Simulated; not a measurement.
# Structures of TlCl: which is lowest?

Plane-wave DFT with scalar-relativistic PAW potentials, cutoff 500 eV, Γ-centred meshes chosen by cell and gap, Gaussian smearing with energies taken to zero width. Every cell was relaxed (cell and atoms) in a run of its own, within the symmetry of its start. Functional: r2SCAN.

Relaxed structures (starts from databases or built by putting these elements on another compound's sites):
A. Fm-3m, 2 atoms in the computed cell, a = 6.429 Å; sites (symmetry × multiplicity) Tl m-3m × 4, Cl m-3m × 4; start: built
B. Pm-3m, 2 atoms in the computed cell, a = 3.837 Å; sites (symmetry × multiplicity) Tl m-3m × 1, Cl m-3m × 1; start: database

Question: Rank them by energy. Could pressure change the order?

Answer:
| structure | group | E − E(lowest) (meV/atom) | V (Å³/atom) | gap on mesh (eV) |
| --- | --- | --- | --- | --- |
| B | Pm-3m | 0.0 | 28.25 | 2.50 |
| A | Fm-3m | 5.6 | 33.22 | 2.71 |

B is lowest, 6 meV/atom under A. The lowest is also the densest of these, so pressure wouldn't bring one of the others in at first order. Other structures may lie lower than all of these, and vibrations aren't counted.

Spin-orbit coupling is left out, which matters for the bands of heavy elements. For Tl, Pb and Bi spin-orbit coupling shifts energies too.

Run times: of two timed runs behind this (r2SCAN cell relaxation; inputs of 2 atoms), the shorter took 6.2 s of wall time and the longer 11 s, on one thread of Intel Xeon 6975P-C (Granite Rapids), where recorded. Some hosts were shared with other jobs. The program was a development build.
